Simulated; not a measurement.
A plane-wave DFT run (scalar-relativistic PAW potentials unless the input names others): input and command.

```yaml
crystal:
  lattice:
    - [-1.8211976958, -3.1544069398, 0.0]
    - [-1.8211976958, 3.1544069398, 0.0]
    - [0.0, 0.0, -6.0805854349]
  atoms:
    - { symbol: Mg, position: [0.0, 0.0, 0.0] }
    - { symbol: Cl, position: [0.3333333333, 0.6666666667, 0.2246108737] }
    - { symbol: Cl, position: [0.6666666667, 0.3333333333, 0.7753891263] }
basis:
  ecutwfc: 500
kpoints:
  mp_grid: { grid: [9, 9, 4] }
hamiltonian:
  xc: r2scan
  dispersion: d3bj
scf:
  occupations: { method: gaussian, width: 0.02 }
output:
  forces: true
  eigenvalues: true
  stress: true
```

```bash
dft run input.yaml --threads 2 --pin off --max-ram 6144MiB --backend cpu --events-out ev --progress --plain --runs-dir out
```

Abridged log:
```
Warning: the engine holds no damping parameters fitted to this dispersion correction and functional, so the run takes those fitted to r2scan beside the three-body term, which d3bj leaves out (hamiltonian.dispersion, under Limitations)
Basis set: ecut = 500 eV, 1763 PW (Γ), exchange–correlation on 108×108×180 points (64 copies of the dense FFT grid, shifted against one another)
Bands: 16, of which v1, the nominal top of the filled ones, is band 12 counted from 1 (11 counted from 0)
Symmetry: 12 space group operations
k-points: 43 of 324
SCF iter   1: F=—  HF=-4100.202702 eV  |F-HF|=—  |Δ(HF+E_count)|=         —  Δρ=5.89e-3  dr2=1.43e-2  dr2_τ=1.05e-2  ethr=1.77e-3  ⟨swp⟩=6.3  Hψ=4179  notcnv=0
SCF iter   2: F=—  HF=-4100.240290 eV  |F-HF|=—  |Δ(HF+E_count)|=   3.76e-2  Δρ=2.77e-3  dr2=4.05e-3  dr2_τ=1.12e-4  ethr=5.95e-5  ⟨swp⟩=2.0  Hψ=1720  notcnv=0
SCF iter   3: F=—  HF=-4100.239796 eV  |F-HF|=—  |Δ(HF+E_count)|=   4.94e-4  Δρ=6.95e-4  dr2=2.61e-4  dr2_τ=2.25e-5  ethr=1.69e-5  ⟨swp⟩=3.0  Hψ=1358  notcnv=0
SCF iter   4: F=—  HF=-4100.239801 eV  |F-HF|=—  |Δ(HF+E_count)|=   4.94e-6  Δρ=9.89e-5  dr2=7.83e-6  dr2_τ=1.34e-6  ethr=1.09e-6  ⟨swp⟩=2.4  Hψ=1023  notcnv=0
SCF iter   5: F=—  HF=-4100.239802 eV  |F-HF|=—  |Δ(HF+E_count)|=   8.84e-7  Δρ=3.29e-5  dr2=5.88e-7  dr2_τ=2.65e-8  ethr=3.26e-8  ⟨swp⟩=2.2  Hψ=969  notcnv=0
SCF iter   6: F=-4100.239802 eV  HF=-4100.239802 eV  |F-HF|=8.92e-9  |Δ(HF+E_count)|=   3.99e-7  Δρ=3.97e-6  dr2=1.54e-8  dr2_τ=8.85e-10  ethr=4.17e-10  ⟨swp⟩=6.4  Hψ=3317  notcnv=0
SCF 1 converged in 6 iterations: F = -4100.239802 eV  dr2 = 1.54e-8
SCF converged after 6 iterations
Free energy (F): -4100.239802 eV
Harris-Foulkes:  -4100.239802 eV  (|F-HF|=8.92e-9)
Internal energy: -4100.239802 eV  (E = F + TS)
E sigma→0 (E₀):  -4100.239802 eV
Fermi energy:    4.480629 eV
  E_disp       = -0.305871  (pairwise vdW)
--- Forces (eV/Å), atoms counted from 1 ---
  atom   1  Mg     0.00000000     0.00000000     0.00000000
  atom   2  Cl     0.00000000     0.00000000    -0.00335114
  atom   3  Cl     0.00000000     0.00000000     0.00335114
--- Stress (GPa, compression-positive) ---
       -0.734448       0.000000       0.000000
        0.000000      -0.734448       0.000000
        0.000000       0.000000      -0.725256
  P = ⅓ Tr σ = -0.7314 GPa (-7.314 kbar)
```

Apart from outputs, empty bands and the relaxation, which only the reference makes, the input differs from a reference run on usual settings in hamiltonian.dispersion: not typed → "d3bj". The reference, at the same geometry, ended its own course with pressure -0.02 GPa, largest force 0.002 eV/Å, gap on the mesh 6.45 eV. This run converged in 6 SCF iterations with an energy at zero smearing 102 meV/atom below the reference's (the Hamiltonian itself differs), pressure -0.73 GPa, largest force 0.003 eV/Å, gap on the mesh 6.45 eV.

Cost: of two timed runs behind this (inputs of 3 atoms), the shorter took 3.5 s of wall time and the longer 18 s, on 2 threads (processor not recorded). For example: r2SCAN cell relaxation, 18 s. The program was a development build.
